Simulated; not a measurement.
# MnSe (Fm-3m): a series of runs

One crystal, MnSe, is run at these levels: LDA; tasks: band structure, single point, equation of state.

All numbers are computed with an electronic-structure code; they aren't measurements. Logs are shortened: lines on timing, memory, paths and dates and some standing lists are left out, and cuts for length are marked.

## Step 1: Starting point

It takes space group Fm-3m (No. 225, cubic). Conventional cell: a = 5.469 Å, b = 5.469 Å, c = 5.469 Å, α = 90.00°, β = 90.00°, γ = 90.00°. Se (site symmetry m-3m) has 6 Mn at 2.73 Å as nearest neighbours. Mn (site symmetry m-3m) is surrounded by 6 Se at 2.73 Å.

The cell is a database's computed one.

## Step 2: Band structure, LDA, collinear spin, ferromagnetic start

input.yaml

```yaml
crystal:
  lattice:
    - [0.0, 2.7342916492, 2.7342916492]
    - [2.7342916492, 0.0, 2.7342916492]
    - [2.7342916492, 2.7342916492, 0.0]
  atoms:
    - { symbol: Se, position: [0.5, 0.5, 0.5] }
    - { symbol: Mn, position: [0.0, 0.0, 0.0], spin: 4.0 }
hamiltonian:
  xc: lda
  pseudopotentials: { kind: paw }
magnetization:
  spin_polarized: true
kpoints:
  mp_grid: { grid: [8, 8, 8] }
  band_path:
    path:
      - [[0.0, 0.0, 0.0], [0.5, 0.0, 0.5], [0.5, 0.25, 0.75], [0.375, 0.375, 0.75], [0.0, 0.0, 0.0], [0.5, 0.5, 0.5], [0.625, 0.25, 0.625], [0.5, 0.25, 0.75], [0.5, 0.5, 0.5], [0.375, 0.375, 0.75]]
      - [[0.625, 0.25, 0.625], [0.5, 0.0, 0.5]]
    npoints: 14
scf:
  occupations: { method: fermi_dirac, width: 0.05 }
  n_extra_bands: 6
output:
  forces: true
  stress: true
  eigenvalues: true
  fatbands: true
```

Potentials or basis: built-in PAW.

On the command line:

```
$ dft run input.yaml --threads 2 --pin off --max-ram 5632MiB --backend cpu --events-out ev --progress --plain --runs-dir out
```

The program printed:

```text
Warning: RAYON_NUM_THREADS=2 ignored (pool sized by the plan → 2); use --threads N
scf.n_extra_bands = 6 over 16 filled bands (N_el = 31.0): the run solves 22 bands
Engine: dft, aarch64-unknown-linux-gnu
Pseudopotentials: kind: paw
Pseudopotential: Se, paw, valence charge 16, recommended cutoff 420 eV (normal), Se.paw
Pseudopotential: Mn, paw, valence charge 15, recommended cutoff 420 eV (normal), Mn.paw
Functional definition: SPW92
  exchange = slater_x
  correlation = pw_c
Crystal: 2 atoms, lattice volume = 40.885 Å³
Basis set: ecut = 420 eV, 821 PW (Γ)
Bands: 22, of which v1, the nominal top of the filled ones, is band 16 counted from 1 (15 counted from 0)
Symmetry: 48 space group operations
Space group: Fm-3m (ITA 225), of the structure as read, at distance tolerance 3.4e-5 Å
Magnetic group: BNS 225.116 (UNI 1618), of the structure as read, at distance tolerance 3.4e-5 Å
k-points: 29 of 512
Non-local potential: Se, projectors of the file, l = 0: 2, l = 1: 2, l = 2: 3, l = 3: 1
Non-local potential: Mn, projectors of the file, l = 0: 3, l = 1: 2, l = 2: 3, l = 3: 1
PAW form: soft (Blöchl's): semilocal exchange-correlation on the pseudo side does not see the compensation charge
PAW frozen core: Se, regenerated for the run's functional, and the local potential with it (the file was generated under x = pbe(κ = 0.804, μ = 0.2195149727645171), c = pbe(β = 0.06672455060314922))
PAW frozen core: Mn, regenerated for the run's functional, and the local potential with it (the file was generated under x = pbe(κ = 0.804, μ = 0.2195149727645171), c = pbe(β = 0.06672455060314922))
PAW one-centre angular grid: Se, 590 points (default); XC on 64 Gauss nodes
PAW one-centre angular grid: Mn, 590 points (default); XC on 64 Gauss nodes
Initial density: superposition of atomic densities (chi_scale 0.1, normalization cell, long waves kept (reshape's long-wave potential 0.00 eV rms))
Starting moments: Σ|m| = 4 μB on 1 of 2 sites
Initial wavefunctions: pseudopotential atomic-orbital guess
Functional: x = slater, c = lda
SCF iter   1: F=—  HF=-9224.998526 eV  |F-HF|=—  |Δ(HF+E_count)|=         —  Δρ=8.82e-2 (↑8.82e-2 ↓6.25e-2)  dr2=1.04e1  dr2_m=8.13e-2  M=3.932 μB ∫|m|=3.940 μB  β_m=0.30  ethr=3.10e-3  ⟨swp⟩=5.1  Hψ=5223  notcnv=0
Mixer restart at iter 1: flushing history
preconditioner: auto → Kerker (q_TF=auto, 2.605 Å⁻¹)  [metal: Δε(μ)=0.035 eV  Ē_g=8.682 eV  σ=0.050 eV  W_gap=0.17  n_scr=14 (ndim 8)  ℏωp=20.9 eV  f_vac=0.000  D(μ)=3.43/eV (n_scr^D=50)]
spin=Collinear: Kerker preconditioning applied to the charge; magnetization (m = ρ↑ − ρ↓) channel mixes plain (no charge-response kernel on spin).
SCF iter   2: F=—  HF=-9224.731747 eV  |F-HF|=—  |Δ(HF+E_count)|=   2.67e-1  Δρ=4.42e-2 (↑4.42e-2 ↓1.81e-2)  dr2=2.00e0  dr2_m=1.24e-1  M=4.319 μB ∫|m|=4.322 μB  β_m=0.39  ethr=3.10e-3  ⟨swp⟩=3.0  Hψ=3164  notcnv=0  defer=15
SCF iter   3: F=—  HF=-9224.560296 eV  |F-HF|=—  |Δ(HF+E_count)|=   1.71e-1  Δρ=1.93e-2 (↑1.93e-2 ↓1.31e-2)  dr2=3.05e-1  dr2_m=5.50e-2  M=4.522 μB ∫|m|=4.527 μB  β_m=0.60  ethr=3.10e-3  ⟨swp⟩=2.2  Hψ=2009  notcnv=0  defer=16
SCF iter   4: F=—  HF=-9224.427600 eV  |F-HF|=—  |Δ(HF+E_count)|=   1.33e-1  Δρ=7.86e-3 (↑5.25e-3 ↓7.86e-3)  dr2=4.05e-2  dr2_m=1.34e-3  M=4.647 μB ∫|m|=4.653 μB  β_m=0.80  ethr=9.83e-4  ⟨swp⟩=2.8  Hψ=2330  notcnv=0  defer=18
SCF iter   5: F=—  HF=-9224.450252 eV  |F-HF|=—  |Δ(HF+E_count)|=   2.27e-2  Δρ=3.14e-3 (↑2.22e-3 ↓3.14e-3)  dr2=2.15e-3  dr2_m=2.43e-3  M=4.656 μB ∫|m|=4.661 μB  β_m=0.88  ethr=1.31e-4  ⟨swp⟩=2.6  Hψ=2168  notcnv=0  defer=21
SCF iter   6: F=—  HF=-9224.449969 eV  |F-HF|=—  |Δ(HF+E_count)|=   2.82e-4  Δρ=6.85e-4 (↑5.33e-4 ↓6.85e-4)  dr2=6.17e-4  dr2_m=4.98e-6  M=4.657 μB ∫|m|=4.661 μB  β_m=0.82  ethr=6.95e-6  ⟨swp⟩=2.0  Hψ=2254  notcnv=0  defer=21
SCF iter   7: F=—  HF=-9224.449567 eV  |F-HF|=—  |Δ(HF+E_count)|=   4.02e-4  Δρ=2.34e-4 (↑1.53e-4 ↓2.34e-4)  dr2=7.90e-5  dr2_m=4.45e-6  M=4.656 μB ∫|m|=4.661 μB  β_m=0.80  ethr=1.99e-6  ⟨swp⟩=2.0  Hψ=2130  notcnv=0  defer=21
SCF iter   8: F=—  HF=-9224.449545 eV  |F-HF|=—  |Δ(HF+E_count)|=   2.21e-5  Δρ=1.08e-4 (↑1.01e-4 ↓1.08e-4)  dr2=8.40e-6  dr2_m=2.62e-6  M=4.656 μB ∫|m|=4.661 μB  β_m=0.90  ethr=2.55e-7  ⟨swp⟩=2.0  Hψ=1991  notcnv=0  defer=21
SCF iter   9: F=—  HF=-9224.449546 eV  |F-HF|=—  |Δ(HF+E_count)|=   1.17e-6  Δρ=9.06e-5 (↑6.72e-5 ↓9.06e-5)  dr2=8.94e-7  dr2_m=2.22e-6  M=4.656 μB ∫|m|=4.661 μB  β_m=0.87  ethr=2.71e-8  ⟨swp⟩=2.0  Hψ=1589  notcnv=0  defer=21
SCF iter  10: F=—  HF=-9224.449546 eV  |F-HF|=—  |Δ(HF+E_count)|=   1.89e-7  Δρ=2.59e-5 (↑1.50e-5 ↓2.59e-5)  dr2=1.44e-7  dr2_m=1.46e-7  M=4.656 μB ∫|m|=4.661 μB  β_m=0.94  ethr=2.88e-9  ⟨swp⟩=1.5  Hψ=1439  notcnv=0  defer=21
SCF iter  11: F=—  HF=-9224.449546 eV  |F-HF|=—  |Δ(HF+E_count)|=   1.91e-8  Δρ=3.26e-6 (↑1.67e-6 ↓3.26e-6)  dr2=4.28e-9  dr2_m=1.85e-9  M=4.656 μB ∫|m|=4.661 μB  β_m=0.97  ethr=4.65e-10  ⟨swp⟩=1.6  Hψ=1509  notcnv=0  defer=21
SCF iter  12: F=-9224.449546 eV  HF=-9224.449546 eV  |F-HF|=3.64e-11  |Δ(HF+E_count)|=  8.55e-10  Δρ=2.87e-7 (↑2.87e-7 ↓2.71e-7)  dr2=8.32e-11  dr2_m=2.70e-12  M=4.656 μB ∫|m|=4.661 μB  ethr=1.38e-11  ⟨swp⟩=3.5  Hψ=3959  notcnv=0
SCF 1 converged in 12 iterations: F = -9224.449546 eV  dr2 = 8.32e-11
NSCF: frozen V_eff on 142 k-points
SCF converged after 12 iterations
Magnetization: 4.6557 μB (17.8278 up, 13.1722 down)
Absolute magnetization: 4.6559 μB (∫|ρ↑−ρ↓|, with the PAW one-centre terms)
Spin contamination: 0.0347 ħ² per cell (⟨S²⟩ above its minimum at these occupations)
Per-site moments (μB) at R_I (Å): [(0.11694962573982211, 1.127895305295), (4.202717805777241, 1.127895305295)]
Free energy (F): -9224.449546 eV
Harris-Foulkes:  -9224.449546 eV  (|F-HF|=3.64e-11)
Internal energy: -9224.443429 eV  (E = F + TS)
E sigma→0 (E₀):  -9224.446487 eV
Entropy (-TS):   -0.006117 eV (-3.059 meV/atom)
Fermi energy:    10.496221 eV
--- Per-component energies (eV) ---
  E_band       = -663.528535
  E_kinetic    = 418.076417
  E_local      = -4448.078849  (includes V_loc(G=0)·N_el)
  E_nonlocal   = -332.832249
  E_hartree    = 2017.092047
  E_xc         = -212.978919
  E_vxc        = -239.246002  (∫ρ·V_xc dr)
  E_paw        = -3076.180609  (= ΣΔE_a)
  E_vpaw       = -95.631355  (= ΣTr[D̂ρ^β])
  E_aug_tail   = -0.000619  (compensation charges beyond the density's cutoff)
  E_ewald      = -3592.141964
  E_core_change = 2.601315  (= ΣΔE_core)
  E_smearing   = -0.006117  (= −TS)
  E_closure    = -0.000000  (closes the sum)
  Σ components = -9224.449546   (vs F -9224.449546, Δ=0.00e0)
--- Forces (eV/Å), atoms counted from 1 ---
  atom   1  Se    -0.00000000    -0.00000000     0.00000000
  atom   2  Mn    -0.00000000     0.00000000    -0.00000000
  max |Σ_I F_I| component: 4.47e-30 eV/Å
--- Stress (GPa, compression-positive) ---
       -9.166216      -0.000000      -0.000000
       -0.000000      -9.166216      -0.000000
       -0.000000      -0.000000      -9.166216
  P = ⅓ Tr σ = -9.1662 GPa (-91.662 kbar)
--- Band table (eV; the first three rows and the last of 58) ---
  k-point 0 ↑: bands = ["-70.6114", "-39.7150", "-39.7150", "-39.7150", "-37.5491", "-37.5491", "-37.5430", "-37.5430", "-37.5430", "-3.9251", "7.2955", "7.2955", "7.2955", "7.3611", "7.3611", "9.0800", "9.0800", "9.0800", "11.3947", "18.8500", "18.8500", "18.8500"]
  k-point 1 ↑: bands = ["-70.6114", "-39.7156", "-39.7152", "-39.7152", "-37.5489", "-37.5489", "-37.5429", "-37.5429", "-37.5429", "-3.7913", "6.9753", "7.0375", "7.0375", "7.3594", "7.3594", "8.2160", "9.4551", "9.4551", "12.5264", "17.6135", "18.5578", "18.5578"]
  k-point 2 ↑: bands = ["-70.6113", "-39.7171", "-39.7157", "-39.7157", "-37.5485", "-37.5485", "-37.5428", "-37.5428", "-37.5428", "-3.4335", "5.6446", "6.5291", "6.5291", "7.4930", "7.4930", "7.8965", "10.1336", "10.1336", "13.5292", "17.1073", "17.1477", "17.1477"]
  k-point 28 ↓: bands = ["-66.2540", "-37.5235", "-37.5230", "-37.5186", "-37.5186", "-37.5181", "-35.4714", "-35.4714", "-35.4691", "-2.3830", "6.1759", "6.1759", "6.6921", "11.2519", "11.2519", "11.3587", "11.6172", "11.6335", "15.6176", "17.3168", "18.2853", "18.2853"]
```

Run time: 5.4 s. Hardware: 2 threads of Arm Neoverse V2, shared host; peak memory 0.36 GiB.

Results:

* Free energy: -9224.4495 eV
* Pressure: -9.2 GPa
* Band gap on the k mesh: none (metal or under the smearing width)
* Net moment: 4.66 μB per cell
* Absolute moment: 4.66 μB per cell
* Site moments: Se +0.12; Mn +4.20 μB

Levels at the corners of the path, in eV from the Fermi level:
Spin up:
```tsv
point	band 16	band 17	band 18	band 19	band 20	band 21
Γ	-1.42	-1.42	-1.42	0.90	8.35	8.35
X	-2.68	-2.68	-2.34	0.26	5.11	10.18
W	-2.58	-2.48	-2.12	3.78	5.89	7.13
K	-2.51	-2.30	-1.33	1.98	6.09	8.44
Γ	-1.42	-1.42	-1.42	0.90	8.35	8.35
L	-2.49	0.47	0.47	2.50	5.00	5.00
U	-2.51	-2.30	-1.33	1.98	6.09	8.44
W	-2.58	-2.48	-2.12	3.78	5.89	7.13
L	-2.49	0.47	0.47	2.50	5.00	5.00
K	-2.51	-2.30	-1.33	1.98	6.09	8.44
U	-2.51	-2.30	-1.33	1.98	6.09	8.44
X	-2.68	-2.68	-2.34	0.26	5.11	10.18
```
Spin down:
| point | band 10 | band 11 | band 12 | band 13 | band 14 | band 15 | band 16 | band 17 |
| --- | --- | --- | --- | --- | --- | --- | --- | --- |
| Γ | -14.16 | -1.16 | -1.16 | -1.16 | 0.16 | 0.16 | 0.16 | 0.26 |
| X | -12.94 | -5.12 | -2.77 | -2.77 | -0.74 | 0.61 | 1.12 | 1.12 |
| W | -12.88 | -4.32 | -4.32 | -3.80 | 0.76 | 0.76 | 0.86 | 1.12 |
| K | -12.91 | -4.72 | -4.40 | -2.92 | 0.13 | 1.01 | 1.12 | 1.15 |
| Γ | -14.16 | -1.16 | -1.16 | -1.16 | 0.16 | 0.16 | 0.16 | 0.26 |
| L | -13.10 | -5.98 | -2.90 | -2.90 | 0.91 | 0.91 | 1.06 | 2.92 |
| U | -12.91 | -4.72 | -4.40 | -2.92 | 0.13 | 1.01 | 1.12 | 1.15 |
| W | -12.88 | -4.32 | -4.32 | -3.80 | 0.76 | 0.76 | 0.86 | 1.12 |
| L | -13.10 | -5.98 | -2.90 | -2.90 | 0.91 | 0.91 | 1.06 | 2.92 |
| K | -12.91 | -4.72 | -4.40 | -2.92 | 0.13 | 1.01 | 1.12 | 1.15 |
| U | -12.91 | -4.72 | -4.40 | -2.92 | 0.13 | 1.01 | 1.12 | 1.15 |
| X | -12.94 | -5.12 | -2.77 | -2.77 | -0.74 | 0.61 | 1.12 | 1.12 |

Caveat: a cell with one magnetic atom can't hold antiferromagnetic order, which such compounds often take; semilocal functionals often make such compounds metallic where correlation or magnetic order opens a gap, which also shifts bond lengths; the PAW data sets come from PBE, with cores solved anew for the run's functional, which leaves a small shift of forces and pressure. With open d or f shells a metallic result of LDA can be an artefact of self-interaction; +U or a hybrid may open a gap.

[end of part 1 of 2]
